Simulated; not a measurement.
**Calculated with an electronic-structure code: KH2N, relaxation**

Input:

```yaml
crystal:
  lattice:
    - [4.641344, 0.0, 0.0]
    - [0.0, 3.951113, 0.0]
    - [-0.636459, 0.0, 6.265854]
  atoms:
    - { symbol: H, position: [0.29, 0.04, 0.88] }
    - { symbol: H, position: [0.71, 0.54, 0.12] }
    - { symbol: H, position: [0.71, 0.96, 0.12] }
    - { symbol: H, position: [0.29, 0.46, 0.88] }
    - { symbol: K, position: [0.228, 0.25, 0.295] }
    - { symbol: K, position: [0.772, 0.75, 0.705] }
    - { symbol: "N", position: [0.289, 0.25, 0.778] }
    - { symbol: "N", position: [0.711, 0.75, 0.222] }
  symmetry: { tolerance: 0.0003 }
kpoints:
  mp_grid: { grid: [4, 5, 3], shift: [0, 0, 0] }
magnetization:
  spin_polarized: false
scf:
  occupations: { method: fermi_dirac, width: 0.0111 }
  lower_state_search: "off"
hamiltonian:
  pseudopotentials: { kind: paw }
  xc: pbe
basis:
  ecutwfc: 420
  fft_grid_basis: typed
relax:
  max_steps: 40
  cell: { p_target: 5.0 }
output:
  forces: true
  stress: true
  eigenvalues: true
  bader: true
  populations: true
  elf: true
  write_potential: true
  volumetric_format: npy
  dos:
    e_range: [-12, 8]
    de: 0.05
    projected: { site_lists: { H: [H], K: [K], "N": ["N"] } }
  write_density: true
checkpoint:
  read: saved_state
```

The command:

```bash
dft run input.yaml --threads 2 --pin off --max-ram 2560MiB --backend cpu --events-out ev --progress --plain --runs-dir out
```

Origin of the cell: a database entry, scaled a little.

The saved state is a converged single point of the same cell.

Steps («new basis» is an SCF on plane waves selected anew at the same cell):

```
step  ΔH (meV/atom)  max force component (eV/Å)  P (GPa)  volume (Å³)  SCF iterations   step was
   1            0.0                       0.750    -2.20       114.91               5   accepted
   2          -68.8                       0.250     1.98        99.71               6   accepted
   3          -78.6                       0.195     5.97        89.79               6   accepted
   4          -75.4                       0.529     4.71        90.53               6   rejected
   5          -80.4                       0.055     4.91        92.39               9   accepted
   6          -80.6                       0.028     4.94        92.07               6   accepted
   7          -80.7                       0.013     5.02        91.85               6   accepted
   8          -80.8                       0.006     4.99        91.87               6   accepted
   9          -78.4                       0.010     4.74        91.87               6  new basis
  10          -78.6                       0.012     5.02        91.21               5   accepted
  11          -78.6                       0.005     5.01        91.23               4   accepted
  12          -78.4                       0.006     4.99        91.23               5  new basis
```

Step 1, with forces in eV/Å:

```xyz
8
Lattice="4.641 0.000 0.000 0.000 3.951 0.000 -0.636 0.000 6.266" Properties=species:S:1:pos:R:3:forces:R:3 pbc="T T T" step=1
H     0.786    0.158    5.514    0.111    0.750   -0.225
H     3.219    2.134    0.752   -0.111    0.750    0.225
H     3.219    3.793    0.752   -0.111   -0.750    0.225
H     0.786    1.818    5.514    0.111   -0.750   -0.225
K     0.870    0.988    1.848    0.019    0.000    0.239
K     3.134    2.963    4.417   -0.019    0.000   -0.239
N     0.846    0.988    4.875   -0.163    0.000    0.143
N     3.159    2.963    1.391    0.163    0.000   -0.143
```

Step 2, with forces in eV/Å:

```xyz
8
Lattice="4.439 0.000 0.016 0.000 3.759 0.000 -0.587 0.000 5.973" Properties=species:S:1:pos:R:3:forces:R:3 pbc="T T T" step=2
H     0.801    0.140    5.250    0.010    0.239   -0.117
H     3.051    2.020    0.738   -0.010    0.239    0.117
H     3.051    3.619    0.738   -0.010   -0.239    0.117
H     0.801    1.739    5.250    0.010   -0.239   -0.117
K     0.841    0.940    1.852   -0.058    0.000    0.011
K     3.011    2.819    4.136    0.058    0.000   -0.011
N     0.787    0.940    4.591   -0.038    0.000    0.250
N     3.065    2.819    1.398    0.038    0.000   -0.250
```

Step 3, with forces in eV/Å:

```xyz
8
Lattice="4.334 0.000 0.018 0.000 3.567 0.000 -0.570 0.000 5.805" Properties=species:S:1:pos:R:3:forces:R:3 pbc="T T T" step=3
H     0.784    0.106    5.163    0.074   -0.020   -0.051
H     2.980    1.890    0.661   -0.074   -0.020    0.051
H     2.980    3.461    0.661   -0.074    0.020    0.051
H     0.784    1.678    5.163    0.074    0.020   -0.051
K     0.760    0.892    1.834    0.132    0.000   -0.100
K     3.004    2.675    3.989   -0.132    0.000    0.100
N     0.800    0.892    4.498   -0.074    0.000    0.195
N     2.964    2.675    1.325    0.074    0.000   -0.195
```

Step 5, with forces in eV/Å:

```xyz
8
Lattice="4.371 0.000 0.021 0.000 3.589 0.000 -0.571 0.000 5.887" Properties=species:S:1:pos:R:3:forces:R:3 pbc="T T T" step=5
H     0.804    0.109    5.223    0.007   -0.055    0.014
H     2.996    1.904    0.685   -0.007   -0.055   -0.014
H     2.996    3.480    0.685   -0.007    0.055   -0.014
H     0.804    1.685    5.223    0.007    0.055    0.014
K     0.812    0.897    1.837   -0.027    0.000    0.016
K     2.988    2.692    4.071    0.027    0.000   -0.016
N     0.781    0.897    4.564   -0.039    0.000   -0.037
N     3.019    2.692    1.344    0.039    0.000    0.037
```

Step 6, with forces in eV/Å:

```xyz
8
Lattice="4.377 0.000 0.031 0.000 3.568 0.000 -0.559 0.000 5.892" Properties=species:S:1:pos:R:3:forces:R:3 pbc="T T T" step=6
H     0.804    0.103    5.231    0.006   -0.028    0.008
H     3.014    1.886    0.692   -0.006   -0.028   -0.008
H     3.014    3.465    0.692   -0.006    0.028   -0.008
H     0.804    1.681    5.231    0.006    0.028    0.008
K     0.824    0.892    1.849   -0.021    0.000   -0.007
K     2.994    2.676    4.074    0.021    0.000    0.007
N     0.777    0.892    4.573   -0.023    0.000   -0.024
N     3.041    2.676    1.350    0.023    0.000    0.024
```

Step 9, with forces in eV/Å:

```xyz
8
Lattice="4.376 0.000 0.025 0.000 3.567 0.000 -0.567 0.000 5.883" Properties=species:S:1:pos:R:3:forces:R:3 pbc="T T T" step=9
H     0.810    0.101    5.220    0.001   -0.003    0.004
H     2.999    1.884    0.687   -0.001   -0.003   -0.004
H     2.999    3.466    0.687   -0.001    0.003   -0.004
H     0.810    1.682    5.220    0.001    0.003    0.004
K     0.810    0.892    1.841   -0.003    0.000   -0.001
K     2.999    2.675    4.066    0.003    0.000    0.001
N     0.771    0.892    4.563   -0.006    0.000   -0.010
N     3.038    2.675    1.344    0.006    0.000    0.010
```

Step 12, with forces in eV/Å:

```xyz
8
Lattice="4.368 0.000 0.021 0.000 3.555 0.000 -0.571 0.000 5.872" Properties=species:S:1:pos:R:3:forces:R:3 pbc="T T T" step=12
H     0.804    0.098    5.213    0.000   -0.003    0.003
H     2.993    1.876    0.679    0.000   -0.003   -0.003
H     2.993    3.457    0.679    0.000    0.003   -0.003
H     0.804    1.679    5.213    0.000    0.003    0.003
K     0.807    0.889    1.837    0.000    0.000    0.000
K     2.990    2.666    4.055    0.000    0.000    0.000
N     0.763    0.889    4.557    0.000    0.000   -0.006
N     3.034    2.666    1.336    0.000    0.000    0.006
```

* Enthalpy lowered by: 78.4 meV/atom
* Volume change: -20.60 %
* Final pressure: 4.99 GPa
* Relaxation steps listed: 12
* Gap on the mesh: 2.63 eV

Caveats: the relaxation held the start's symmetry, so the end may be a saddle point.

It ran for 40 s of wall time on 2 CPU thread(s) of a shared host, from a saved density.
